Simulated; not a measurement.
Density of states of BaSn (Cmcm, a = 5.267 Å, b = 12.492 Å, c = 4.632 Å, α = 90.00°, β = 90.00°, γ = 90.00°), in states per eV and primitive cell, averaged over bins of 0.5 eV. Theory: DFT PBEsol, scalar-relativistic, plane waves, PAW.

Settings: cutoff 420 eV, Γ-centred mesh 10×10×10 on the computed 4-atom cell, Gaussian smearing of 0.10 eV; no spin polarisation.

The cell is relaxed at this level. The states (both spins) are summed by tetrahedra on a 15×15×15 mesh at the self-consistent density. Energies are bin centres; the table starts no lower than −8 eV and ends at 6 eV, or lower where the solved bands end.

It is a metal at this level.

```tsv
E − E_F (eV)	total	Sn 5p	Sn 5s	Ba 6s	Ba 5p
-7.80	1.19	0.14	0.90	0.09	0.06
-7.30	0.96	0.14	0.72	0.05	0.03
-6.80	0.65	0.11	0.50	0.02	0.02
-6.30	0.73	0.13	0.56	0.01	0.01
-5.80	0.93	0.16	0.72	0.03	0.02
-5.30	1.61	0.28	1.13	0.13	0.03
-4.80	0.11	0.02	0.08	0.00	0.00
-4.30	0.00	0.00	0.00	0.00	0.00
-3.80	0.00	0.00	0.00	0.00	0.00
-3.30	0.07	0.05	0.00	0.02	0.00
-2.80	1.16	0.83	0.03	0.23	0.02
-2.30	2.91	2.18	0.11	0.40	0.07
-1.80	3.09	2.48	0.11	0.22	0.07
-1.30	4.14	3.30	0.11	0.26	0.10
-0.80	3.37	2.68	0.04	0.13	0.08
-0.30	1.11	0.66	0.02	0.06	0.01
0.20	2.95	1.03	0.11	0.26	0.03
0.70	3.19	0.98	0.12	0.23	0.02
1.20	2.48	0.64	0.14	0.22	0.01
1.70	2.98	0.57	0.15	0.27	0.01
2.20	4.36	0.78	0.20	0.49	0.01
2.70	4.78	0.63	0.16	0.38	0.01
```

The columns after the total are the main Löwdin projections on the occupied valence shells of the potentials; 1 other is left out. The rest of the total lies in those, in shells that are empty in the free atom, which aren't projected, and between the atoms.

Spin-orbit coupling is left out, which matters for the bands of heavy elements.

Cost: 1 run of about 1.1 core-minutes, on AMD EPYC 9R45 (Zen 5) (shared hosts).